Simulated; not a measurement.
**KMnAs (P4/nmm)**

Computed with DFT PBE, scalar-relativistic, plane waves, PAW.

Settings: cutoff 420 eV, Γ-centred mesh 8×8×6 on the computed 6-atom cell, Gaussian smearing of 0.10 eV; collinear spin from starting moments 0 0 2.23 2.23 0 0 μB.

The structure is relaxed at this level of theory with its symmetry kept. Whether it is the stable form of this composition wasn't checked.

```cif
data_structure
_symmetry_space_group_name_H-M 'P4/nmm:1'
_symmetry_Int_Tables_number 129
_cell_length_a 3.8965
_cell_length_b 3.8965
_cell_length_c 10.7933
_cell_angle_alpha 90.000
_cell_angle_beta 90.000
_cell_angle_gamma 90.000
_cell_volume 163.87
loop_
_atom_site_label
_atom_site_type_symbol
_atom_site_symmetry_multiplicity
_atom_site_Wyckoff_symbol
_atom_site_fract_x
_atom_site_fract_y
_atom_site_fract_z
_atom_site_occupancy
K1 K 2 c 0.50000 0.00000 0.69725 1
Mn1 Mn 2 a 0.50000 0.50000 0.00000 1
As1 As 2 c 0.50000 0.00000 0.13166 1
```

```
Space group                                                       : P4/nmm (No. 129)
Volume per atom                                                   : 184.3 bohr³
Formation energy from the elements' standard states (uncorrected) : -0.278 eV/atom
Kohn–Sham band gap                                                : none (metal)
Density of states at the Fermi level                              : 5.31 states/eV per cell
Löwdin character within 0.5 eV of the Fermi level                 : Mn 3d 61 %, As 4p 16 %, K 4s 13 %, unprojected 8 %
Bader charges (e)                                                 : K (2 in the cell) 0.59, Mn (2 in the cell) 0.46, As (2 in the cell) -1.04
Total moment                                                      : 4.11 μB per cell
Site moments (μB; atoms counted from 1 over the whole cell)       : Mn (atom 3) 2.03, Mn (atom 4) 2.03, As (atom 5) -0.09, As (atom 6) -0.09
```

The run saw a state lower than the one given here. Only parallel moments were tried here.

Only this magnetic start was tried.

Timing: 4 timed runs behind this took 4.4 s to 2.5 min of wall time each, on 1 to 10 threads of Arm Neoverse V1 or Intel Xeon Platinum 8259CL (Skylake/Cascade Lake), where recorded. Launch command of the longest: `dft run input.yaml --threads 2 --pin off --max-ram 5120MiB --backend cpu --events-out ev --progress --plain --runs-dir out`. Some hosts were shared, so the times are rough. The program was a development build.
